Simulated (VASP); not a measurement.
# RbCl (Pm-3m) in VASP: notebook, part 2 of 2

VASP 6.6.1. Earlier steps stand in the parts before.

## 3. Single point, PBEsol

This run uses another cell than the first one, of 29.32 Å³/atom, 0.962 times its volume.

INCAR reads:

```
ALGO = Fast
EDIFF = 1E-6
ENCUT = 520
GGA = PS
ISIF = 2
ISMEAR = 0
LASPH = T
LCHARG = F
LREAL = F
LWAVE = F
NBANDS = 15
NELM = 100
PREC = Accurate
SIGMA = 0.02
```

KPOINTS reads:

```
k-points
0
Gamma
  6 6 6
```

POSCAR reads:

```
RbCl
1.0
    3.8848680572      0.0000000000      0.0000000000
    0.0000000000      3.8848680572      0.0000000000
    0.0000000000      0.0000000000      3.8848680572
Rb Cl
1 1
Direct
    0.0000000000      0.0000000000      0.0000000000
    0.5000000000      0.5000000000      0.5000000000
```

Potentials or basis: VASP PAW PBE potentials, release 64 (Rb_sv, Cl).

Run with:

```console
$ cat potpaw_PBE.64/Rb_sv/POTCAR potpaw_PBE.64/Cl/POTCAR > POTCAR
$ mpirun -np 1 vasp_std > vasp.out
```

OUTCAR:

```text
EDIFF = 1E-6
   ENCUT = 520
   GGA = PS
   ISIF = 2
   ISMEAR = 0
   LASPH = T
   LREAL = F
   NELM = 100
   PREC = Accurate

 ion  position               nearest neighbor table
   1  0.000  0.000  0.000-   2 3.36   2 3.36   2 3.36   2 3.36   2 3.36   2 3.36   2 3.36   2 3.36

   2  0.500  0.500  0.500-   1 3.36   1 3.36   1 3.36   1 3.36   1 3.36   1 3.36   1 3.36   1 3.36

  LATTYP: Found a simple cubic cell.
 ALAT       =     3.8848680572

  Lattice vectors:

 A1 = (   3.8848680572,   0.0000000000,   0.0000000000)
 A2 = (   0.0000000000,   3.8848680572,   0.0000000000)
 A3 = (   0.0000000000,   0.0000000000,   3.8848680572)

Analysis of symmetry for initial positions (statically):
=====================================================================
 Subroutine PRICEL returns:
 Original cell was already a primitive cell.

 Routine SETGRP: Setting up the symmetry group for a
 simple cubic supercell.

 Subroutine GETGRP returns: Found 48 space group operations
 (whereof 48 operations were pure point group operations)
 out of a pool of 48 trial point group operations.

The static configuration has the point symmetry O_h .

Analysis of symmetry for dynamics (positions and initial velocities):
=====================================================================
 Subroutine PRICEL returns:
 Original cell was already a primitive cell.

 Routine SETGRP: Setting up the symmetry group for a
 simple cubic supercell.

 Subroutine GETGRP returns: Found 48 space group operations
 (whereof 48 operations were pure point group operations)
 out of a pool of 48 trial point group operations.

The dynamic configuration has the point symmetry O_h .

 Subroutine INISYM returns: Found 48 space group operations
 (whereof 48 operations are pure point group operations),
 and found     1 'primitive' translations

----------------------------------------------------------------------------------------
[... 118 lines left out ...]
   LRPA    =     F    only Hartree local field effects (RPA)
 non-spin polarized calculation
 RMM-DIIS sequential band-by-band and
 Gauss-broadening in eV      SIGMA  =   0.02
  energy-cutoff  :      520.00
  volume of cell :       58.63
 maximum number of plane-waves:      1596
 NGX is ok and might be reduce to    30
   NGX = 15   NGY = 15   NGZ = 15

 number of electron      16.0000000 magnetization

 Free energy of the ion-electron system (eV)
  ---------------------------------------------------
  ext. energy  EPLUGINS =         0.00000000
  ---------------------------------------------------
  free energy    TOTEN  =        -6.82639334 eV

  energy without entropy =       -6.82639334  energy(sigma->0) =       -6.82639334

 E-fermi :  -0.5091     XC(G=0):  -8.5438

 val. band max:       -0.6394881541   @ k =   0.5000   0.5000   0.0000
 cond. band min:       4.3048336320   @ k =   0.0000   0.0000   0.0000
 fundamental gap:      4.9443217860
 Fermi energy:        -0.5091398333

 k-point     1 :       0.0000    0.0000    0.0000
  band No.  band energies     occupation
      1     -25.0635      2.00000
      2     -13.0709      2.00000
      3      -8.9759      2.00000
      4      -8.9759      2.00000
      5      -8.9759      2.00000
      6      -0.7298      2.00000
      7      -0.7298      2.00000
      8      -0.7298      2.00000
      9       4.3048      0.00000
     10       5.4290      0.00000
     11       5.4290      0.00000
     12      10.4368      0.00000
     13      10.4368      0.00000
     14      10.4368      0.00000
[... 329 lines left out ...]
      2     -12.7208      2.00000
      3      -9.3416      2.00000
      4      -9.3416      2.00000
      5      -9.3416      2.00000
      6      -1.9823      2.00000
      7      -1.9823      2.00000
      8      -1.9823      2.00000
      9       9.0755      0.00000
     10       9.0755      0.00000
     11       9.0755      0.00000
     12       9.2152      0.00000
     13       9.2152      0.00000
     14       9.2152      0.00000
     15      13.0657      0.00000

------------------------ aborting loop because EDIFF is reached ----------------------------------------

  FORCE on cell =-STRESS in cart. coord.  units (eV):
  Direction    XX          YY          ZZ          XY          YZ          ZX
  --------------------------------------------------------------------------------------
  -------------------------------------------------------------------------------------
  Total        0.0254925      0.0254925      0.0254925      0.0000000     -0.0000000     -0.0000000
  in kB        0.6966166      0.6966166      0.6966166      0.0000000     -0.0000000     -0.0000000
  external PRESSURE =       0.6966166 kB  Pullay stress =       0.0000000 kB

 VOLUME and BASIS-vectors are now :
 -----------------------------------------------------------------------------
  energy-cutoff  :      520.00
  volume of cell :       58.63
      direct lattice vectors                 reciprocal lattice vectors
     3.884868057  0.000000000  0.000000000     0.257409000  0.000000000  0.000000000
     0.000000000  3.884868057  0.000000000     0.000000000  0.257409000  0.000000000
     0.000000000  0.000000000  3.884868057     0.000000000  0.000000000  0.257409000

 POSITION                                       TOTAL-FORCE (eV/Angst)
 -----------------------------------------------------------------------------------
      0.00000      0.00000      0.00000         0.000000      0.000000      0.000000
      1.94243      1.94243      1.94243         0.000000      0.000000      0.000000
 -----------------------------------------------------------------------------------
    total drift:                                0.000000      0.000000     -0.000000

  FREE ENERGIE OF THE ION-ELECTRON SYSTEM (eV)
  ---------------------------------------------------
  free  energy   TOTEN  =        -6.8263933374 eV

  energy  without entropy=       -6.8263933374  energy(sigma->0) =       -6.82639334
```

OSZICAR:

```text
N       E                     dE             d eps       ncg     rms          rms(c)
DAV:   1     0.740718668886E+02    0.74072E+02   -0.71526E+03   600   0.954E+02
DAV:   2    -0.253904550693E+01   -0.76611E+02   -0.71560E+02   875   0.173E+02
DAV:   3    -0.701632285808E+01   -0.44773E+01   -0.44580E+01   782   0.408E+01
DAV:   4    -0.713105116649E+01   -0.11473E+00   -0.11472E+00   897   0.612E+00
DAV:   5    -0.713173176758E+01   -0.68060E-03   -0.68059E-03   824   0.509E-01    0.297E+00
RMM:   6    -0.686099060529E+01    0.27074E+00   -0.26621E-01   671   0.221E+00    0.217E+00
RMM:   7    -0.682683865128E+01    0.34152E-01   -0.11253E-01   735   0.147E+00    0.136E+00
RMM:   8    -0.682765485970E+01   -0.81621E-03   -0.20379E-02   722   0.830E-01    0.389E-01
RMM:   9    -0.682641189860E+01    0.12430E-02   -0.22456E-03   835   0.274E-01    0.219E-01
RMM:  10    -0.682656713210E+01   -0.15523E-03   -0.30160E-03   785   0.259E-01    0.144E-01
RMM:  11    -0.682638026418E+01    0.18687E-03   -0.46613E-04   793   0.107E-01    0.216E-02
RMM:  12    -0.682638849353E+01   -0.82293E-05   -0.84072E-05   837   0.496E-02    0.103E-02
RMM:  13    -0.682639250017E+01   -0.40066E-05   -0.22488E-05   802   0.222E-02    0.481E-03
RMM:  14    -0.682639333741E+01   -0.83724E-06   -0.85761E-06   742   0.122E-02
   1 F= -.68263933E+01 E0= -.68263933E+01  d E =-.559398E-22
```

Run time: 20 s. Hardware: 1 thread of Intel Xeon Platinum 8259CL at 2.50GHz (Skylake/Cascade Lake), shared host; peak memory 0.16 GiB.

What came out:

```yaml
Free_energy: -6.8264 eV
Pressure: 0.1 GPa
Band_gap_on_the_k_mesh: 4.94 eV, indirect (least direct gap 5.03 eV)
```

Caveat: the PAW data sets were made with another functional, which shifts forces and pressure a little.

## 4. Relaxation of cell and atoms, PBEsol

INCAR reads:

```
SYSTEM = RbCl
PREC = Accurate
ENCUT = 600
EDIFF = 1E-6
ISMEAR = 0
SIGMA = 0.02
LREAL = .FALSE.
LASPH = .TRUE.
NELM = 100
ALGO = Fast
ISIF = 3
LWAVE = .FALSE.
LCHARG = .FALSE.
GGA = PS
IBRION = 2
NSW = 100
EDIFFG = -0.005
```

KPOINTS reads:

```
Automatic mesh
0
G
  6 6 6
  0 0 0
```

POSCAR reads:

```
RbCl
1.0
    3.9359705100      0.0000000000      0.0000000000
    0.0000000000      3.9359705100      0.0000000000
    0.0000000000      0.0000000000      3.9359705100
Rb Cl
1 1
Direct
    0.0000000000      0.0000000000      0.0000000000
    0.5000000000      0.5000000000      0.5000000000
```

Run with:

```console
$ cat potpaw_PBE.64/Rb_sv/POTCAR potpaw_PBE.64/Cl/POTCAR > POTCAR
$ mpirun -np 1 vasp_std > vasp.out
```

Wall time 43 s (1 thread of Intel Xeon Platinum 8259CL at 2.50GHz (Skylake/Cascade Lake), shared host); peak memory 0.19 GiB.

It converged, with:

```yaml
Free_energy: -6.8267 eV
Relaxed_volume: 29.45 Å³/atom
Relaxed_cell: a = 3.891 Å, b = 3.891 Å, c = 3.891 Å, α = 90.00°, β = 90.00°, γ = 90.00°
Space_group_after_relaxing_to_0.05_Å: Pm-3m (No. 221)
Energy_gained_by_relaxing: 2.1 meV/atom
Ionic_steps: 4
Pressure_after_relaxing: 0.0 GPa
Band_gap_on_the_k_mesh: 4.92 eV, indirect (least direct gap 5.02 eV)
```

Step by step:
| step | energy change (eV) | largest force (eV/Å) | pressure (GPa) | volume (Å³) |
| --- | --- | --- | --- | --- |
| 1 | 0.0000 | 0.0000 | -0.62 | 60.98 |
| 2 | -0.0031 | 0.0000 | -0.34 | 59.95 |
| 3 | -0.0042 | 0.0000 | -0.06 | 59.07 |
| 4 | -0.0042 | 0.0000 | 0.01 | 58.90 |

Final structure:
```
CELL_PARAMETERS angstrom
3.89084 0.00000 0.00000
0.00000 3.89084 0.00000
0.00000 0.00000 3.89084
ATOMIC_POSITIONS crystal
Rb 0.00000 0.00000 0.00000
Cl 0.50000 0.50000 0.50000
```

Levels at points of the mesh, in eV from the valence-band top:
```tsv
k point	band 4	band 5	band 6	band 7	band 8	band 9	band 10	band 11	band 12
(0.00, 0.00, 0.00)	-8.34	-8.34	-0.09	-0.09	-0.09	4.92	6.07	6.07	11.06
(0.50, 0.00, 0.00)	-8.26	-8.26	-1.65	-0.22	-0.22	7.49	8.21	8.37	9.71
(0.50, 0.50, 0.00)	-8.85	-8.21	-0.88	-0.88	0.00	6.09	6.84	8.82	8.82
(0.50, 0.50, 0.50)	-8.71	-8.71	-1.33	-1.33	-1.33	9.69	9.69	9.69	9.83
```

Caveat: the PAW data sets were made with another functional, which shifts forces and pressure a little.

## 5. Summary

```tsv
task	cell	k mesh	cutoff (eV)	smearing	gap on the mesh (eV)	pressure (GPa)
single point	Pm-3m, 30.49 Å³/atom	4 × 4 × 4	520	gaussian 0.1 eV	4.77	-0.6
single point	Pm-3m, 29.32 Å³/atom	6 × 6 × 6	520	gaussian 0.02 eV	4.94	0.1
relaxation of cell and atoms	relaxed	6 × 6 × 6	600	gaussian 0.02 eV	4.92	0.0
```

Alike in all rows: level PBEsol; potentials or basis VASP PAW PBE potentials, release 64 (Rb_sv, Cl); no spin polarisation.

Caveats: the PAW data sets were made with another functional, which shifts forces and pressure a little.

Absolute energies hang on the potentials; compare differences alone.
